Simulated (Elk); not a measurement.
Doping GeSe through the nuclear charge of Ge

Fractional nuclear charges stand for the mean of neighbouring elements (the virtual-crystal approximation); no such atom exists.

The cell is held:

```
cell (Å)
  0.0000 2.8085 2.8085
  2.8085 0.0000 2.8085
  2.8085 2.8085 0.0000
atom  nuclear charge  fractional position
  1  32.00  0.0000 0.0000 0.0000
  2  34.00  0.5000 0.5000 0.5000
```

The cell is Materials Project entry mp-10759, used as a structure alone.

Level of theory: DFT with PBEsol, scalar-relativistic, in Elk 11.2.3 (with local patches); a Γ-centred 10×10×10 k mesh, Fermi–Dirac smearing of 0.054 eV, R·Kmax = 7.5, lmax = 8, sphere radii Ge 2.52, Se 2.52 bohr, no spin polarisation. all-electron APW+lo with Dirac cores.

The Elk basis is close to the shipped one, so empty levels can be off by a tenth of an eV or more.

Atom 1 changes charge, and the electrons follow. A fractional atom takes the basis of the next heavier element. The Se 3p3/2 level counts as depth below the Fermi level (valence top where gapped). N(EF) comes from the interpolated density of states, gaps from the mesh and a band path.

```csv
charges,gap (eV),"N(EF), interpolated DOS (states/eV/atom)","sphere electrons − Z, atom 1",interstitial electrons,Se 3p3/2 (eV)
32.00 (Ge),0.09,0,-1.493,2.717,145.76
32.15 (Ge–As),0.00,0.20,-1.507,2.747,?
32.40 (Ge–As),0.00,0.44,?,2.782,146.30
host + 0.40 e on a uniform background,0.00,0.45,-1.345,2.889,146.60
```

Problem. Fill in "Se 3p3/2 (eV)" for the row "32.15 (Ge–As)".

Solution. 146.28.

Problem. Give the missing entry: row "32.40 (Ge–As)", column "sphere electrons − Z, atom 1".

Solution. -1.511.

Problem. One more run of the series gave gap (eV) = 0.00, N(EF), interpolated DOS (states/eV/atom) = 0.09, sphere electrons − Z, atom 1 = -1.499, interstitial electrons = 2.727, Se 3p3/2 (eV) = 146.22. Which charges did it have?

Solution. 32.05 (Ge–As). This is the case that was computed; others weren't tested.

Time and hardware: 5 timed runs behind this (inputs of 2 atoms) took 23 to 25 s of wall time each (median 24 s), on one thread of Intel Xeon Platinum 8375C (Ice Lake). Launch command: `OMP_NUM_THREADS=1 elk`. The machines were shared with other jobs, which can slow a run.
